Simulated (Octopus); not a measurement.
SiO2, 9 atoms in the cell. It takes space group R32 (No. 155, trigonal). Conventional cell: a = 7.951 Å, b = 7.951 Å, c = 7.850 Å, α = 90.00°, β = 90.00°, γ = 120.00°. Si (site symmetry 2) has 4 O at 1.61 to 1.62 Å as nearest neighbours. O (site symmetry 2) is surrounded by 2 Si at 1.61 Å. O (site symmetry 2) has 2 Si at 1.62 Å as nearest neighbours. The cell comes from a database or a generator and needn't be the stable form of this composition.

```yaml
Program: Octopus 16.4
Task: single point
Functional: PBEsol
Potentials_or_basis: pseudodojo_pbesol (PseudoDojo 0.4, PBEsol)
Grid_spacing: 0.120 Å
k_mesh: 5 × 5 × 5
Occupations: fermi-dirac, width 0.05 eV
Spin: no spin polarisation
Eigensolver: chebyshev_filter
k-point_symmetries_used: yes
ConvRelDens: 3e-07
ExtraStates: 13
DerivativesOrder: 8
```

Potentials or basis: pseudodojo_pbesol (PseudoDojo 0.4, PBEsol).

Launch:

```console
$ OMP_NUM_THREADS=1 octopus > out.log
```

Hardware: 1 thread of AMD EPYC 7R43 64-Core Processor (Zen 3), with other jobs on the host.

Q: How long does it take, and how much memory?

A: It took 29 min on 1 thread of AMD EPYC 7R43 64-Core Processor (Zen 3), on a shared host, peak memory 2.3 GiB. Counts: scf iterations 19, k points 19, grid 85184, bands 37.
